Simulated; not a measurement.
**LiMg: what symmetry allows forces and stress to be**

```
Li Mg
1.0
     4.69598    0.00000    0.00000
     0.00000    3.21566    0.00000
     0.00000    0.00000    4.80716
Li Mg
2 2
Cartesian
  3.5220 0.0000 1.2975
  1.1740 0.0000 3.4574
  1.1740 1.6078 0.8674
  3.5220 1.6078 3.9920
```

The calculation used DFT PBEsol, scalar-relativistic, plane waves, PAW.

Settings: cutoff 420 eV, Γ-centred mesh 8×12×8 on the computed 4-atom cell, Gaussian smearing of 0.10 eV; no spin polarisation.

This distorted cell has space group Pmm2, with 4 operations.

**Question.** Without a calculation: in which directions can each atom feel a force?

**Answer.** A force must be left unchanged by every operation that keeps its atom in place, so it lies in the space that those operations leave fixed. Atoms that the group maps onto each other feel forces of one size.
```csv
atom,site symmetry,operations at the site,equivalent to atom,allowed force (Cartesian)
Li1,mm2,4,1,"along (0.00, 0.00, 1.00)"
Li2,mm2,4,2,"along (0.00, 0.00, 1.00)"
Mg3,mm2,4,3,"along (0.00, 0.00, 1.00)"
Mg4,mm2,4,4,"along (0.00, 0.00, 1.00)"
```

That leaves 4 independent force components of 12, tied by 1 condition that the forces sum to zero, so 3 remain. A relaxation in this cell that keeps the symmetry moves the atoms in these directions alone.

**Question.** And the stress tensor?

**Answer.** It must be invariant under the point group, which leaves 3 independent components: yz, xz, xy vanish.

**Question.** Do the computed values obey this?

**Answer.** Yes. Forces (eV/Å):
```
Li1  0.000  0.000  0.690
Li2  0.000  0.000 -0.413
Mg3  0.000  0.000  0.871
Mg4  0.000  0.000 -1.148
```

Stress (GPa, compression positive, xx yy zz yz xz xy): 5.81 3.38 4.43 0.00 0.00 0.00. The program imposes the same operations on density, forces and stress, so this confirms the analysis and is no independent test of the calculation.

The PBEsol single point behind this (4 atoms in its input) needed 7.5 s of wall time on one thread (processor not recorded). The command was `dft run input.yaml --threads 1 --pin off --max-ram 1331MiB --backend cpu --events-out ev --progress --plain --runs-dir out`. The program was a development build.
